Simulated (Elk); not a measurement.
Ti: equation of state with LDA

The system is Ti.

```
Ti
1.0
     2.95000    0.00000    0.00000
    -1.47500    2.55477    0.00000
     0.00000    0.00000    4.68000
Ti
2
Direct
  0.66667 0.33333 0.75000
  0.33333 0.66667 0.25000
```

```yaml
Program: Elk 11.2.3 (patched build)
Task: equation of state
Functional: LDA
Potentials_or_basis: APW+lo converged
rgkmax: 10
k_mesh: 10 × 10 × 6
Occupations: fermi-dirac, width 0.05 eV
Spin: no spin polarisation
Muffin-tin_radii: Ti 2.4 bohr
gmaxvr: 20
lmaxapw: 10
lmaxo: 10
nrmtscf: 1.5
nxlo: 2
lorbcnd: yes
nempty: 8
epspot: 1e-06
epsengy: 1e-05
maxscl: 120
tforce: yes
```

```json
{
  "Equilibrium volume": "16.10 Å³/atom (rough: see the caveat)",
  "Bulk modulus at fixed shape and positions": "126 GPa (rough)"
}
```

Energy against volume, from the lowest point:
| volume (Å³/atom) | energy (meV/atom) |
| --- | --- |
| 16.577 | 0.00 |
| 16.930 | 10.32 |
| 17.283 | 25.45 |
| 17.636 | 44.95 |
| 17.988 | 68.40 |
| 18.341 | 95.44 |
| 18.694 | 125.72 |

All runs of the series together: 8.3 min on 4 threads of Intel(R) Xeon(R) Processor @ 2.50GHz (Skylake/Cascade Lake), on a shared host.

Caveat: the minimum lies near or beyond the end of the volumes run; the cell was scaled at fixed shape and fractional positions, which overstates the stiffness of a crystal with free parameters, most of all of layers and chains.
